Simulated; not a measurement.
# BePd: further runs on the relaxed cell

The task here is to estimate one member of a computed series from the others.

Method: DFT PBE, scalar-relativistic, plane waves, PAW.

1 further run of the same task is left out (set aside as unsound or not needed).

## The system as given

The structure is cubic, space group Pm-3m (No. 221). The conventional cell has a = 2.829 Å, b = 2.829 Å, c = 2.829 Å, α = 90.00°, β = 90.00°, γ = 90.00°. Be (site symmetry m-3m) is surrounded by 8 Pd at 2.45 Å. Pd (site symmetry m-3m) has 8 Be at 2.45 Å as nearest neighbours.

As a file:

```xyz
2
Lattice="2.8288 0.0000 0.0000 0.0000 2.8288 0.0000 0.0000 0.0000 2.8288" Properties=species:S:1:pos:R:3 pbc="T T T"
Be    0.0000    0.0000    0.0000
Pd    1.4144    1.4144    1.4144
```

It is the result of an earlier relaxation at this level (volume 11.32 Å³/atom; gap on the mesh: none (metal)).

Set-up of the first run:

Contents of input.yaml:

```yaml
crystal:
  lattice:
    - [2.8287553172, 0.0, 0.0]
    - [0.0, 2.8287553172, 0.0]
    - [0.0, 0.0, 2.8287553172]
  atoms:
    - { symbol: Be, position: [0.0, 0.0, 0.0] }
    - { symbol: Pd, position: [0.5, 0.5, 0.5] }
basis:
  ecutwfc: 420
kpoints:
  mp_grid: { grid: [14, 14, 14] }
  band_path:
    path:
      - [[0.0, 0.0, 0.0], [0.0, 0.5, 0.0], [0.5, 0.5, 0.0], [0.0, 0.0, 0.0], [0.5, 0.5, 0.5], [0.0, 0.5, 0.0]]
      - [[0.5, 0.5, 0.5], [0.5, 0.5, 0.0]]
    npoints: 14
hamiltonian:
  xc: pbe
scf:
  occupations: { method: gaussian, width: 0.1 }
  n_extra_bands: 6
output:
  forces: true
  stress: true
  eigenvalues: true
  populations: true
  dos: { projected: true, de: 0.02, nscf_kmesh: { grid: [21, 21, 21] } }
  bader: true
  write_density: true
  write_potential: true
  elf: true
  volumetric_format: npy
```

On the command line:

```sh
$ dft run input.yaml --threads 1 --pin off --max-ram 2560MiB --backend cpu --events-out ev --progress --plain --runs-dir out
```

Steps of the session up to this table: Static run: bands, density of states and charges; The cell under PBEsol; The cell under LDA; The cell under PBE+D3(BJ).

One table of the session follows, with a row left open; its other results are not shown here.

It belongs to the step «Relaxed cells side by side». 

```
functional  a (Å)  b (Å)  c (Å)  volume (Å³/atom)
       PBE  2.829  2.829  2.829             11.32
    PBEsol  2.798  2.798  2.798             10.95
       LDA  2.773  2.773  2.773             10.66
PBE+D3(BJ)      ?      ?      ?                 ?
```

Q: Estimate the row for PBE+D3(BJ) from the others.

As computed: a (Å): 2.789; b (Å): 2.789; c (Å): 2.789; volume (Å³/atom): 10.84. In the column «a (Å)» it lies between LDA (2.773) and PBEsol (2.798).

Wall time of the runs with 2 atoms in the input, where recorded: PBE cell relaxation, 9.2 s; PBE+D3(BJ) cell relaxation, 11 s; PBEsol cell relaxation, 12 s; LDA cell relaxation, 13 s; PBE single point with spin-orbit coupling, 18 s; PBE single point, 21 s. They ran on one thread of Arm Neoverse V1 or Intel Xeon Platinum 8375C (Ice Lake). Each time covers all that its run computed. The hosts were shared, and the program was a development build.
